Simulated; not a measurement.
HgO2, vacancy hop by nudged elastic band

input.yaml:

```yaml
crystal:
  lattice:
    - [6.10089, 0.0, 0.0]
    - [0.0, 6.03065, 0.0]
    - [0.0, 0.0, 9.632984]
  atoms:
    - { symbol: Hg, position: [-0.00068561, -0.00289236, -0.00056445] }
    - { symbol: Hg, position: [0.49662092, -0.0007126, 0.2529683] }
    - { symbol: Hg, position: [0.49804015, 0.4994414, -0.0022631] }
    - { symbol: Hg, position: [0.00162178, 0.50886657, 0.25416728] }
    - { symbol: O, position: [0.07739771, 0.061552, 0.20740425] }
    - { symbol: O, position: [0.41991866, 0.93474439, 0.45393909] }
    - { symbol: O, position: [0.92643135, 0.55988945, 0.04565809] }
    - { symbol: O, position: [0.9298836, 0.94214832, 0.29370863] }
    - { symbol: O, position: [0.56933995, 0.05736433, 0.0485172] }
    - { symbol: O, position: [0.42618397, 0.55783472, 0.20506836] }
    - { symbol: O, position: [0.07038938, 0.43920599, 0.45555252] }
    - { symbol: Hg, position: [0.00239637, -0.00099579, 0.49662107] }
    - { symbol: Hg, position: [0.50063008, 0.0027046, 0.74789963] }
    - { symbol: Hg, position: [0.49713347, 0.50405013, 0.49830853] }
    - { symbol: Hg, position: [-0.00840203, 0.50365133, 0.75191336] }
    - { symbol: O, position: [0.07016744, 0.05844319, 0.70251592] }
    - { symbol: O, position: [0.42846502, 0.93912834, 0.95323471] }
    - { symbol: O, position: [0.57149567, 0.4355657, 0.79659082] }
    - { symbol: O, position: [0.92496488, 0.55802389, 0.54563705] }
    - { symbol: O, position: [0.93206169, 0.94334935, 0.79784483] }
    - { symbol: O, position: [0.57256398, 0.06569036, 0.5419017] }
    - { symbol: O, position: [0.42474464, 0.55956646, 0.70350451] }
    - { symbol: O, position: [0.0733579, 0.43828852, 0.95248482] }
kpoints:
  mp_grid: { grid: [2, 2, 2] }
magnetization:
  spin_polarized: false
scf:
  occupations: { method: fermi_dirac, width: 0.05 }
hamiltonian:
  pseudopotentials: { kind: paw }
  xc: pbe
basis:
  ecutwfc: 420
neb:
  images: 5
  relax_end_points: true
  climbing: true
  f_tol: 0.05
  max_iterations: 40
  order_check: false
  final_atoms:
    - { symbol: Hg, position: [-0.00068561, -0.00289236, -0.00056445] }
    - { symbol: Hg, position: [0.49662092, -0.0007126, 0.2529683] }
    - { symbol: Hg, position: [0.49804015, 0.4994414, -0.0022631] }
    - { symbol: Hg, position: [0.00162178, 0.50886657, 0.25416728] }
    - { symbol: O, position: [0.07739771, 0.061552, 0.20740425] }
    - { symbol: O, position: [0.41991866, 0.93474439, 0.45393909] }
    - { symbol: O, position: [0.92643135, 0.55988945, 0.04565809] }
    - { symbol: O, position: [0.9298836, 0.94214832, 0.29370863] }
    - { symbol: O, position: [0.56933995, 0.05736433, 0.0485172] }
    - { symbol: O, position: [0.56977006, 0.43797545, 0.29739262] }
    - { symbol: O, position: [0.07038938, 0.43920599, 0.45555252] }
    - { symbol: Hg, position: [0.00239637, -0.00099579, 0.49662107] }
    - { symbol: Hg, position: [0.50063008, 0.0027046, 0.74789963] }
    - { symbol: Hg, position: [0.49713347, 0.50405013, 0.49830853] }
    - { symbol: Hg, position: [-0.00840203, 0.50365133, 0.75191336] }
    - { symbol: O, position: [0.07016744, 0.05844319, 0.70251592] }
    - { symbol: O, position: [0.42846502, 0.93912834, 0.95323471] }
    - { symbol: O, position: [0.57149567, 0.4355657, 0.79659082] }
    - { symbol: O, position: [0.92496488, 0.55802389, 0.54563705] }
    - { symbol: O, position: [0.93206169, 0.94334935, 0.79784483] }
    - { symbol: O, position: [0.57256398, 0.06569036, 0.5419017] }
    - { symbol: O, position: [0.42474464, 0.55956646, 0.70350451] }
    - { symbol: O, position: [0.0733579, 0.43828852, 0.95248482] }
```

The command:

```bash
dft run input.yaml --threads 4 --pin off --max-ram 8192MiB --backend cpu --events-out ev --progress --plain --runs-dir out
```

Origin of the cell: a database entry, scaled a little.

The cell is 1×1×2 cells of HgO2 with one O taken out; atom 10 (O) hops into the empty site, 1.44 Å away before the end points are relaxed. All atoms were shaken by about 0.02 Å first.

Output (shortened):

```
SCF iter   1: F=—  HF=-118979.451276 eV  Δρ=5.50e-3  dr2=1.57e-1  defer=47
SCF iter   2: F=—  HF=-118979.449600 eV  Δρ=2.82e-3  dr2=3.46e-2  defer=136
SCF iter   3: F=—  HF=-118979.445053 eV  Δρ=9.81e-4  dr2=5.86e-3  defer=136
[… 2 lines left out …]
SCF iter   6: F=—  HF=-118979.444052 eV  Δρ=2.65e-5  dr2=2.30e-6  defer=135
SCF iter   7: F=—  HF=-118979.444053 eV  Δρ=8.67e-6  dr2=2.60e-7  defer=135
SCF iter   8: F=-118979.444053 eV  HF=-118979.444053 eV  Δρ=2.59e-6  dr2=2.16e-8
NEB iter   1: max|band force component| = 1.456e-1 eV/Å  barrier→ = 0.1237 eV  barrier← = 0.1237 eV  CI = image 3  Δτ_max = 0.0220 Å  (63 SCF iters)
NEB iter   2: max|band force component| = 5.964e-2 eV/Å  barrier→ = 0.1197 eV  barrier← = 0.1197 eV  CI = image 3  Δτ_max = 0.0112 Å  (44 SCF iters)
NEB iter   3: max|band force component| = 4.076e-2 eV/Å  barrier→ = 0.1189 eV  barrier← = 0.1189 eV  CI = image 3  Δτ_max = 0.0000 Å  (39 SCF iters)
--- NEB band (7 images, 3 band iterations, 146 SCF iterations, 125 more in tests of the images' electronic states and relaxations of end points) ---
  forward barrier  = 0.118916 eV
  backward barrier = 0.118913 eV
  lagrangian_above_aufbau_ev (what the smearing adds, to first order; not taken off the barriers): saddle image -0.008382 eV, end points -0.012520 and -0.012483 eV
  climbing image's point = of an order that was not read
  energies are F+E_penalty+E_count in eV, relative to image 0
  image     s (Å)  Δ vs image 0  max|band force component| (eV/Å)
      0    0.0000      0.000000                                 —
      1    0.1962      0.030651                          3.172e-2
      2    0.3923      0.090662                          4.076e-2
  *   3    0.5883      0.118916                          3.920e-2
      4    0.7844      0.090649                          4.028e-2
      5    0.9805      0.030627                          3.095e-2
      6    1.1767      0.000004                                 —
```

The converged band:

| image | path over all atoms (Å) | ΔF (eV) | O x | y | z (Å) |
| --- | --- | --- | --- | --- | --- |
| 0 | 0.00 | 0.000 | 2.70 | 3.35 | 2.35 |
| 1 | 0.20 | 0.031 | 2.79 | 3.25 | 2.37 |
| 2 | 0.39 | 0.091 | 2.92 | 3.13 | 2.39 |
| 3 | 0.59 | 0.119 | 3.04 | 3.02 | 2.41 |
| 4 | 0.78 | 0.091 | 3.17 | 2.90 | 2.43 |
| 5 | 0.98 | 0.031 | 3.29 | 2.79 | 2.45 |
| 6 | 1.18 | 0.000 | 3.39 | 2.68 | 2.47 |

Highest image (3), forces in eV/Å:

```xyz
23
Lattice="6.101 0.000 0.000 0.000 6.031 0.000 0.000 0.000 9.633" Properties=species:S:1:pos:R:3:forces:R:3 pbc="T T T" image=3
Hg    0.014    0.003    0.001    0.006    0.002   -0.015
Hg    3.044    0.001    2.408    0.001    0.001    0.000
Hg    3.100    2.963    0.249   -0.002    0.004    0.015
Hg   -0.006    3.017    2.408    0.000    0.000    0.000
O     0.446    0.417    2.007   -0.010   -0.013   -0.008
O     2.601    5.672    4.428   -0.004   -0.003    0.003
O     5.709    3.423    0.391   -0.007    0.007   -0.007
O     5.642    5.616    2.808    0.009    0.014    0.008
O     3.487    0.361    0.388    0.004    0.003   -0.002
O     3.044    3.016    2.408    0.000   -0.001   -0.001
O     0.379    2.611    4.424    0.006   -0.008    0.008
Hg   -0.026    0.000    4.815   -0.007   -0.001    0.015
Hg    3.044    0.001    7.224    0.000    0.000    0.000
Hg    2.988    3.070    4.566    0.003   -0.005   -0.015
Hg   -0.006    3.017    7.224    0.000   -0.001    0.000
O     0.434    0.419    6.811    0.007    0.014    0.008
O     2.634    5.505    9.219    0.000   -0.004    0.004
O     3.447    2.623    7.680    0.030   -0.033    0.039
O     5.561    3.421    5.230   -0.006    0.001   -0.006
O     5.655    5.614    7.637   -0.007   -0.014   -0.009
O     3.454    0.527    5.230    0.001    0.006   -0.005
O     2.641    3.411    6.769   -0.030    0.032   -0.039
O     0.528    2.612    9.218    0.005   -0.001    0.005
```

Barrier of this path: 0.12 eV forwards, 0.12 eV backwards, after 3 band iterations.

Caveats: no spin-orbit coupling, though heavy elements are present; the k mesh is coarse if the cell is a metal; a small cell with a neutral vacancy and no spin, whose shape can make like sites unlike; the cell is held at a rescaled volume, and strain moves barriers; the hop was drawn among near neighbours and need not be the easiest path; few images and a loose tolerance, and neither the top nor the ends were tested for their order.

The run took 2.6 min on 4 threads of Intel(R) Xeon(R) Platinum 8375C CPU @ 2.90GHz (Ice Lake), with other jobs on the host, peak memory 2.3 GiB, from the program's own first density.
